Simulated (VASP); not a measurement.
# HgTe (P3_121) in VASP: single point with PBE+D3(BJ)

Aim: the single point of HgTe with PBE+D3(BJ).

All numbers are computed with VASP 6.6.1; they aren't measurements. Logs are shortened: lines on timing, memory, paths and dates and some standing lists are left out, and cuts for length are marked.

### 1 Starting point

The structure is trigonal, space group P3_121 (No. 152). The conventional cell has a = 4.655 Å, b = 4.655 Å, c = 10.423 Å, α = 90.00°, β = 90.00°, γ = 120.00°. Hg (site symmetry 2) is surrounded by 2 Te at 2.72 Å. Around Te (site symmetry 2) lie 2 Hg at 2.72 Å.

Measurements of this composition are mostly on another form, of space group No. 216.

### 2 Single point, PBE+D3(BJ)

INCAR

```
SYSTEM = HgTe
PREC = Accurate
ENCUT = 520
EDIFF = 1E-7
ISMEAR = 0
SIGMA = 0.1
LREAL = .FALSE.
LASPH = .TRUE.
NELM = 100
ALGO = Fast
ISIF = 2
LWAVE = .FALSE.
LCHARG = .TRUE.
GGA = PE
IVDW = 12
LELF = .TRUE.
LVHAR = .TRUE.
NBANDS = 36
```

KPOINTS

```
regular mesh
0
G
  6 6 2
  0 0 0
```

POSCAR

```
HgTe
1.0
    4.6554375016      0.0000000000      0.0000000000
   -2.3277187508      4.0317271421      0.0000000000
    0.0000000000      0.0000000000     10.4231886400
Hg Te
3 3
Direct
    0.3161415300      0.3161415300      0.0000000000
    0.0000000000      0.6838584700      0.6666666700
    0.6838584700      0.0000000000      0.3333333300
    0.4855709500      0.4855709500      0.5000000000
    0.0000000000      0.5144290500      0.1666666700
    0.5144290500      0.0000000000      0.8333333300
```

Potentials or basis: VASP PAW PBE potentials, release 64 (Hg, Te).

The run is started by

```sh
> cat potpaw_PBE.64/Hg/POTCAR potpaw_PBE.64/Te/POTCAR > POTCAR
> mpirun -np 1 vasp_std > vasp.out
```

OUTCAR:

```text
SYSTEM = HgTe
   PREC = Accurate
   ENCUT = 520
   EDIFF = 1E-7
   ISMEAR = 0
   LREAL = .FALSE.
   LASPH = .TRUE.
   NELM = 100
   ISIF = 2
   GGA = PE
   IVDW = 12
 IVDW          = 12

 ion  position               nearest neighbor table
   1  0.316  0.316  0.000-   6 2.72   5 2.72   6 3.33   5 3.33   5 3.69   6 3.69
   2  0.000  0.684  0.667-   6 2.72   4 2.72   6 3.33   4 3.33   6 3.69   4 3.69
   3  0.684  0.000  0.333-   5 2.72   4 2.72   5 3.33   4 3.33   5 3.69   4 3.69
   4  0.486  0.486  0.500-   3 2.72   2 2.72   3 3.33   2 3.33   2 3.69   3 3.69
   5  0.000  0.514  0.167-   3 2.72   1 2.72   3 3.33   1 3.33   3 3.69   1 3.69
   6  0.514  0.000  0.833-   2 2.72   1 2.72   2 3.33   1 3.33   2 3.69   1 3.69

  LATTYP: Found a hexagonal cell.
 ALAT       =     4.6554375016
 C/A-ratio  =     2.2389278422

  Lattice vectors:

 A1 = (   4.6554375016,   0.0000000000,   0.0000000000)
 A2 = (  -2.3277187508,   4.0317271421,   0.0000000000)
 A3 = (   0.0000000000,   0.0000000000,  10.4231886400)

Analysis of symmetry for initial positions (statically):
=====================================================================
 Subroutine PRICEL returns:
 Original cell was already a primitive cell.

 Routine SETGRP: Setting up the symmetry group for a
 hexagonal supercell.

 Subroutine GETGRP returns: Found  6 space group operations
 (whereof  2 operations were pure point group operations)
 out of a pool of 24 trial point group operations.

The static configuration has the point symmetry C_2 .
 The point group associated with its full space group is D_3 .

Analysis of symmetry for dynamics (positions and initial velocities):
=====================================================================
 Subroutine PRICEL returns:
 Original cell was already a primitive cell.

 Routine SETGRP: Setting up the symmetry group for a
 hexagonal supercell.

 Subroutine GETGRP returns: Found  6 space group operations
 (whereof  2 operations were pure point group operations)
 out of a pool of 24 trial point group operations.

The dynamic configuration has the point symmetry C_2 .
 The point group associated with its full space group is D_3 .

 Subroutine INISYM returns: Found  6 space group operations
 (whereof  2 operations are pure point group operations),
 and found     1 'primitive' translations

----------------------------------------------------------------------------------------

                                     Primitive cell

  volume of cell :     195.6376

  direct lattice vectors                    reciprocal lattice vectors
     4.655437502  0.000000000  0.000000000     0.214802583  0.124016329  0.000000000
    -2.327718751  4.031727142  0.000000000     0.000000000  0.248032658  0.000000000
     0.000000000  0.000000000 10.423188640     0.000000000  0.000000000  0.095939931

  length of vectors
     4.655437502  4.655437502 10.423188640     0.248032658  0.248032658  0.095939931

  position of ions in fractional coordinates (direct lattice)
     0.316141530  0.316141530  0.000000000
     0.000000000  0.683858470  0.666666670
     0.683858470  0.000000000  0.333333330
     0.485570950  0.485570950  0.500000000
     0.000000000  0.514429050  0.166666670
     0.514429050  0.000000000  0.833333330

  ion indices of the primitive-cell ions
   primitive index   ion index
                 1           1
                 2           2
                 3           3
                 4           4
                 5           5
                 6           6

----------------------------------------------------------------------------------------

 KPOINTS: regular mesh

Automatic generation of k-mesh.
 Grid dimensions read from file:
 generate k-points for:    6    6    2

 Generating k-lattice:

  Cartesian coordinates                     Fractional coordinates (reciprocal lattice)
     0.035800430  0.020669388  0.000000000     0.166666667 -0.000000000  0.000000000
     0.000000000  0.041338776  0.000000000     0.000000000  0.166666667  0.000000000
     0.000000000  0.000000000  0.047969966     0.000000000  0.000000000  0.500000000

  Length of vectors
     0.041338776  0.041338776  0.047969966

  Shift w.r.t. Gamma in fractional coordinates (k-lattice)
     0.000000000  0.000000000  0.000000000

 Subroutine IBZKPT returns following result:
 ===========================================

 Found     14 irreducible k-points:

 Following reciprocal coordinates:
            Coordinates               Weight
  0.000000  0.000000  0.000000      1.000000
  0.166667 -0.000000  0.000000      6.000000
  0.333333 -0.000000  0.000000      6.000000
  0.500000 -0.000000  0.000000      3.000000
  0.166667  0.166667  0.000000      6.000000
  0.333333  0.166667  0.000000     12.000000
  0.333333  0.333333  0.000000      2.000000
  0.000000  0.000000  0.500000      1.000000
  0.166667 -0.000000  0.500000      6.000000
  0.333333 -0.000000  0.500000      6.000000
  0.500000 -0.000000  0.500000      3.000000
  0.166667  0.166667  0.500000      6.000000
  0.333333  0.166667  0.500000     12.000000
  0.333333  0.333333  0.500000      2.000000
   k-points           NKPTS =     14   k-points in BZ     NKDIM =     14   number of bands    NBANDS=     36
   number of dos      NEDOS =    301   number of ions     NIONS =      6
   total plane-waves  NPLWV = 103680
   dimension x,y,z NGX =    36 NGY =   36 NGZ =   80
   dimension x,y,z NGXF=    72 NGYF=   72 NGZF=  160
   ions per type =               3   3
   NGX,Y,Z   is equivalent  to a cutoff of  12.86, 12.86, 12.76 a.u.
   NGXF,Y,Z  is equivalent  to a cutoff of  25.71, 25.71, 25.52 a.u.
 SYSTEM =  HgTe
   PREC   = accura    normal or accurate (medium, high low for compatibility)
   ISTART =      0    job   : 0-new  1-cont  2-samecut
   ICHARG =      2    charge: 1-file 2-atom 10-const
   ISPIN  =      1    spin polarized calculation?
   LNONCOLLINEAR =      F non collinear calculations
   LSORBIT =      F    spin-orbit coupling
   LASPH  =      T    aspherical Exc in radial PAW
   ENCUT  =  520.0 eV  38.22 Ry    6.18 a.u.   8.66  8.66 19.38*2*pi/ulx,y,z
   NELM   =    100;   NELMIN=  2; NELMDL= -5     # of ELM steps
   EDIFF  = 0.1E-06   stopping-criterion for ELM
   LREAL  =      F    real-space projection
   EDIFFG = 0.1E-05   stopping-criterion for IOM
   NSW    =      0    number of steps for IOM
   IBRION =     -1    ionic relax: 0-MD 1-quasi-New 2-CG
   NFREE  =      0    steps in history (QN), initial steepest desc. (CG)
   ISIF   =      2    stress and relaxation
   ISYM   =      2    0-nonsym 1-usesym 2-fastsym
   POTIM  = 0.5000    time-step for ionic-motion
   TEBEG  =    0.0;   TEEND  =   0.0 temperature during run
   PSTRESS=    0.0 pullay stress
   NELECT =      54.0000    total number of electrons
   NUPDOWN=      -1.0000    fix difference up-down
   EMIN   =  10.00;   EMAX   =-10.00  energy-range for DOS
   EFERMI =   0.00;   METHOD = LEGACY
   ISMEAR =     0;   SIGMA  =   0.10  broadening in eV -4-tet -1-fermi 0-gaus
   EFERMI_NEDOS =   21; number of points for ismear=-14 and -15
   IALGO  =     68    algorithm
   IMIX   =      4    mixing-type and parameters
     AMIX     =   0.40;   BMIX     =  1.00
     AMIX_MAG =   1.60;   BMIX_MAG =  1.00
  volume/ion in A,a.u.               =      32.61       220.04
  Fermi-wavevector in a.u.,A,eV,Ry     =   1.065914  2.014285 15.458556  1.136172
  Thomas-Fermi vector in A             =   2.201481
   LORBIT       =      0    0 simple, 1 ext, 2 COOP (PROOUT), +10 PAW based schemes
   GGA     = PE    functional components
   LHFCALC =     F    Hartree Fock is set to
   AEXX    =    0.0000 exact exchange contribution
   IVDW    =    12    specifies the selected vdW correction
   LEPSILON=     F    determine dielectric tensor
   LRPA    =     F    only Hartree local field effects (RPA)
 non-spin polarized calculation
 RMM-DIIS sequential band-by-band and
 Gauss-broadening in eV      SIGMA  =   0.10
  energy-cutoff  :      520.00
  volume of cell :      195.64
 maximum number of plane-waves:      5293
 NGX is ok and might be reduce to    36
   NGX = 17   NGY = 17   NGZ = 39

 number of electron      53.9999996 magnetization

 Free energy of the ion-electron system (eV)
  ---------------------------------------------------
  ext. energy  EPLUGINS =         0.00000000
  ---------------------------------------------------
  free energy    TOTEN  =       -10.56016921 eV

  energy without entropy =      -10.56016913  energy(sigma->0) =      -10.56016917

 E-fermi :   3.5596     XC(G=0):  -9.1029

 val. band max:        3.2454979605   @ k =   0.0000   0.0000   0.5000
 cond. band min:       3.8737614737   @ k =   0.0000   0.0000   0.0000
 fundamental gap:      0.6282635132
 Fermi energy:         3.5596268850

 k-point     1 :       0.0000    0.0000    0.0000
  band No.  band energies     occupation
      1      -8.6229      2.00000
      2      -7.7775      2.00000
      3      -7.7775      2.00000
      4      -4.0335      2.00000
      5      -4.0335      2.00000
      6      -3.7650      2.00000
[... 28 lines left out ...]
     35       7.7822      0.00000
     36       8.5365      0.00000

 k-point     2 :       0.1667   -0.0000    0.0000
  band No.  band energies     occupation
      1      -8.4963      2.00000
      2      -7.7597      2.00000
      3      -7.7244      2.00000
      4      -4.0598      2.00000
      5      -4.0452      2.00000
      6      -3.7424      2.00000
[... 28 lines left out ...]
     35       8.0085      0.00000
     36       8.5068      0.00000

 k-point     3 :       0.3333   -0.0000    0.0000
  band No.  band energies     occupation
      1      -8.1974      2.00000
      2      -7.7478      2.00000
      3      -7.6139      2.00000
      4      -4.0508      2.00000
      5      -4.0154      2.00000
      6      -3.7437      2.00000
[... 28 lines left out ...]
     35       8.8050      0.00000
     36       9.2386      0.00000
[... 352 lines left out ...]
 k-point    13 :       0.3333    0.1667    0.5000
  band No.  band energies     occupation
      1      -7.9515      2.00000
      2      -7.8564      2.00000
      3      -7.5240      2.00000
      4      -4.2834      2.00000
      5      -3.7086      2.00000
      6      -3.6604      2.00000
[... 28 lines left out ...]
     35       8.7675      0.00000
     36       9.4461      0.00000

 k-point    14 :       0.3333    0.3333    0.5000
  band No.  band energies     occupation
      1      -7.8277      2.00000
      2      -7.8277      2.00000
      3      -7.5652      2.00000
      4      -4.2748      2.00000
      5      -3.6488      2.00000
      6      -3.6488      2.00000
[... 28 lines left out ...]
     35       9.1710      0.00000
     36       9.1713      0.00000

------------------------ aborting loop because EDIFF is reached ----------------------------------------

 Edisp (eV)   -2.28568

 E8    (eV) :    -1.0474

  FORCE on cell =-STRESS in cart. coord.  units (eV):
  Direction    XX          YY          ZZ          XY          YZ          ZX
  --------------------------------------------------------------------------------------
  -------------------------------------------------------------------------------------
  Total      -0.99153    -0.99153    -1.00611     0.00000     0.00000     0.00000
  in kB      -8.12015    -8.12015    -8.23953     0.00000     0.00000     0.00000
  external pressure =       -8.16 kB  Pullay stress =        0.00 kB

 VOLUME and BASIS-vectors are now :
 -----------------------------------------------------------------------------
  energy-cutoff  :      520.00
  volume of cell :      195.64
      direct lattice vectors                 reciprocal lattice vectors
     4.655437502  0.000000000  0.000000000     0.214802583  0.124016329  0.000000000
    -2.327718751  4.031727142  0.000000000     0.000000000  0.248032658  0.000000000
     0.000000000  0.000000000 10.423188640     0.000000000  0.000000000  0.095939931

 POSITION                                       TOTAL-FORCE (eV/Angst)
 -----------------------------------------------------------------------------------
      0.73589      1.27460      0.00000         0.011146      0.019306     -0.000000
     -1.59183      2.75713      6.94879         0.011146     -0.019306      0.000000
      3.18366      0.00000      3.47440        -0.022292     -0.000000     -0.000000
      1.13027      1.95769      5.21159        -0.088433     -0.153170     -0.000000
     -1.19745      2.07404      1.73720        -0.088433      0.153170     -0.000000
      2.39489      0.00000      8.68599         0.176866      0.000000      0.000000
 -----------------------------------------------------------------------------------
    total drift:                                0.000015     -0.000015      0.000000

  FREE ENERGIE OF THE ION-ELECTRON SYSTEM (eV)
  ---------------------------------------------------
  free  energy   TOTEN  =       -12.8458525405 eV

  energy  without entropy=      -12.8458524593  energy(sigma->0) =      -12.84585250
```

Wall time 2.4 min (1 thread of Intel Xeon Platinum 8259CL at 2.50GHz (Skylake/Cascade Lake), shared host); peak memory 0.35 GiB.

Results:

```
Free energy                : -12.8459 eV
Pressure                   : -0.8 GPa
Largest force              : 0.177 eV/Å
Band gap on the k mesh     : 0.63 eV, indirect (least direct gap 0.81 eV)
Dispersion energy per atom : -0.381 eV
```

Forces on the atoms (eV/Å):
```
Hg   0.011  0.019  0.000
Hg   0.011 -0.019  0.000
Hg  -0.022  0.000  0.000
Te  -0.088 -0.153  0.000
Te  -0.088  0.153  0.000
Te   0.177  0.000  0.000
```

Caveat: spin-orbit coupling is left out, which moves the levels of the heavy elements.
